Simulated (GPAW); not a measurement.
Runs of GPAW 26.7.0 on Ge2Mo. The structure is tetragonal, space group I4/mmm (No. 139). The conventional cell has a = 3.320 Å, b = 3.320 Å, c = 8.186 Å, α = 90.00°, β = 90.00°, γ = 90.00°. Mo (site symmetry 4/mmm) has 10 Ge at 2.70 to 2.77 Å as nearest neighbours. Ge (site symmetry 4mm) has 5 Ge at 2.65 to 2.76 Å and 5 Mo at 2.70 to 2.77 Å as nearest neighbours. The cell comes from a database or a generator and needn't be the stable form of this composition.

```csv
task,level,potentials or basis,cell,k mesh,smearing,ranks,band path,band points,mesh quality,gap on the mesh (eV),pressure (GPa),V0 of scaled cells (Å³/atom),B0 (GPa),largest force (eV/Å)
single point,PBEsol,"PAW data sets generated in the run's folder for this functional, pw",as given,11 × 11 × 11,gaussian 0.02 eV,-,-,-,not flagged,none,-2.5,-,-,0.08
equation of state,PBEsol,"PAW data sets generated in the run's folder for this functional, pw",as given,11 × 11 × 11,fermi-dirac 0.05 eV,4,-,-,not flagged,-,-,14.84,(c),-
equation of state,LDA,"the program's PAW data sets (release 1.2.1) made for this functional, pw",as given,7 × 7 × 7,fermi-dirac 0.05 eV,-,-,-,coarse,-,-,14.53,193,-
single point,PBEsol,"PAW data sets generated in the run's folder for this functional, pw",the cell as VASP's run set it,11 × 11 × 11,gaussian 0.02 eV,-,-,-,not flagged,none,-2.5,-,-,0.08
band structure,PBEsol,"PAW data sets generated in the run's folder for this functional, pw",as given,7 × 7 × 7,fermi-dirac 0.05 eV,-,"GXYSGZS1NPY1Z,XP",100,coarse,-,-2.5,-,-,0.05
single point,PBEsol,"PAW data sets generated in the run's folder for this functional, pw",as given,11 × 11 × 11,gaussian 0.05 eV,-,-,-,not flagged,none,-2.5,-,-,0.08
single point,PBEsol,"PAW data sets generated in the run's folder for this functional, pw",as given,11 × 11 × 11,fermi-dirac 0.05 eV,-,-,-,not flagged,none,-2.5,-,-,0.07
equation of state,PBEsol,"PAW data sets generated in the run's folder for this functional, pw",as given,7 × 7 × 7,fermi-dirac 0.05 eV,-,-,-,coarse,-,-,14.84,(b),-
band structure,LDA,"the program's PAW data sets (release 1.2.1) made for this functional, pw",as given,7 × 7 × 7,fermi-dirac 0.05 eV,-,"GXYSGZS1NPY1Z,XP",100,coarse,-,(a),-,-,0.03
```

Alike in all rows: no spin polarisation; cutoff (eV) 600.

Q: Fill in the values left out.

A: (a) -6.1; (b) 184; (c) 183.

Caveats: some runs use coarse meshes; the cell was scaled at fixed shape and fractional positions, which overstates the stiffness of a crystal with free parameters, most of all of layers and chains (some runs).

A k mesh can miss the band edges, and the runs leave out spin-orbit coupling on Ge, Mo.

A gap of «none» marks a metal or a gap under the smearing width.

Not every run made on this cell is shown here.

Wall time of the runs with 3 atoms in the input: LDA band structure, 95 s on one thread; PBEsol band structure, 98 s on one thread; PBEsol single point (4 runs), 1.9 to 2.2 min each on one thread; LDA equation of state, 4.1 min on one thread; PBEsol equation of state (2 runs), 3.3 to 7.1 min each on 1 to 4 threads or MPI ranks. They ran on various Arm Neoverse and Intel Xeon processors. Each time covers all that its run computed. The hosts were shared with other jobs.
